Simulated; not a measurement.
A run of the program is set up as follows.

input.yaml

```yaml
crystal:
  lattice:
    - [3.184, 0.0, 0.0]
    - [0.0, 3.184, 0.0]
    - [0.0, 0.0, 3.184]
  atoms:
    - { symbol: Ru, position: [0.5, 0.5, 0.5] }
    - { symbol: Nb, position: [0.0, 0.0, 0.0] }
hamiltonian:
  xc: lda
  pseudopotentials: { kind: paw_fr }
magnetization:
  noncollinear: true
  spin_orbit: true
kpoints:
  mp_grid: { grid: [6, 6, 6] }
  band_path:
    path:
      - [[0.0, 0.0, 0.0], [0.0, 0.5, 0.0], [0.5, 0.5, 0.0], [0.0, 0.0, 0.0], [0.5, 0.5, 0.5], [0.0, 0.5, 0.0]]
      - [[0.5, 0.5, 0.0], [0.5, 0.5, 0.5]]
    npoints: 14
scf:
  occupations: { method: fermi_dirac, width: 0.05 }
  n_extra_bands: 6
output:
  forces: true
  stress: true
  eigenvalues: true
  fatbands: false
```

Potentials or basis: built-in PAW.

The run is started by

```console
$ dft run input.yaml --threads 2 --pin off --max-ram 5632MiB --backend cpu --events-out ev --progress --plain --runs-dir out
```

Task: Predict the pressure.

Result: -13.8 GPa.

Task: Predict the band gap on the k mesh.

Result: None (metal or under the smearing width).

Levels at the corners of the path, in eV from the Fermi level:
```csv
point,band 26,band 27,band 28,band 29,band 30,band 31,band 32,band 33
Γ,-2.28,-2.10,-2.10,0.86,0.86,0.86,0.86,3.35
X,-2.21,-2.05,-2.05,-1.20,-1.20,-0.28,-0.28,-0.15
M,-0.24,0.11,0.11,1.11,1.11,1.12,1.12,1.37
Γ,-2.28,-2.10,-2.10,0.86,0.86,0.86,0.86,3.35
R,-2.75,-2.75,-2.75,-0.15,-0.15,-0.15,-0.15,3.35
X,-2.21,-2.05,-2.05,-1.20,-1.20,-0.28,-0.28,-0.15
M,-0.24,0.11,0.11,1.11,1.11,1.12,1.12,1.37
R,-2.75,-2.75,-2.75,-0.15,-0.15,-0.15,-0.15,3.35
```

Caveat: the PAW data sets come from PBE, with cores solved anew for the run's functional, which leaves a small shift of forces and pressure.

Run time: the LDA band structure with spin-orbit coupling behind this (2 atoms in its input) needed 2.3 s (wall time) on 2 threads of AMD EPYC 9R45 (Zen 5), with a peak memory of 0.48 GiB. The host was shared, so the time is rough. The program was a development build.
